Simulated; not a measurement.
## AlP under changes of volume

One of the cells (20.494 Å³/atom); the others are scaled copies at fixed shape and fractional positions:

```
CELL_PARAMETERS angstrom
3.86348 0.00000 0.00000
-1.93174 3.34587 0.00000
0.00000 0.00000 6.34144
ATOMIC_POSITIONS crystal
P 0.66667 0.33333 0.87493
P 0.33333 0.66667 0.37493
Al 0.66667 0.33333 0.50007
Al 0.33333 0.66667 0.00007
```

Measurements of this composition are mostly on another form, of space group No. 216.

* Program: an electronic-structure code
* Functional: PBEsol
* Potentials or basis: all-electron LAPW, scalar-relativistic
* Cutoff: 195 eV (chosen from the basis error)
* Basis error allowed: 0.002 eV/atom
* k mesh: 8 × 8 × 4
* Occupations: fermi-dirac, width 0.05 eV
* Spin: no spin polarisation

```csv
volume (Å³/atom),energy over the lowest point (meV/atom),pressure (GPa),gap on the mesh (eV),largest force (eV/Å)
19.264,20.48,5.8,1.76,0.011
19.674,8.44,3.6,1.78,0.007
20.084,?,?,?,?
20.494,0.00,-0.2,1.83,0.001
20.903,2.61,-1.8,1.84,0.004
21.313,9.19,-3.3,1.86,0.007
21.723,19.34,-4.6,1.88,0.010
```

**Question.** What does the run at 20.084 Å³/atom give?

**Answer.** Energy over the lowest point 1.78 meV/atom; pressure 1.6 GPa; gap on the mesh 1.81 eV; largest force 0.003 eV/Å.

Worked out: A Birch-Murnaghan fit of order 3 (a polynomial in V^(-2/3)) to the other rows has its minimum at 20.45 Å³/atom with B0 = V·E''(V) = 87 GPa and B' = 4.1 at fixed shape and positions, which overstates the stiffness. It gives 1.79 meV/atom at 20.084 Å³/atom, against the run's 1.78, and -dE/dV = 1.6 GPa, against 1.6. A straight line through the other rows of the gap, of slope 0.995 eV per unit of ln V, gives 1.80 eV, against the run's 1.81.

Energies are extrapolated to zero smearing.

A mesh can miss the band edges.

Run times: 7 timed runs behind this (PBEsol single point; inputs of 4 atoms) took 48 to 64 s of wall time each (median 56 s), on 2 threads of Intel Xeon at 2.5 GHz (Skylake/Cascade Lake). Launch command: `dft run input.yaml --threads 2 --pin off --max-ram 6144MiB --backend cpu --events-out ev --progress --plain --runs-dir out`. The hosts were shared, so the times are rough. The program was a development build.
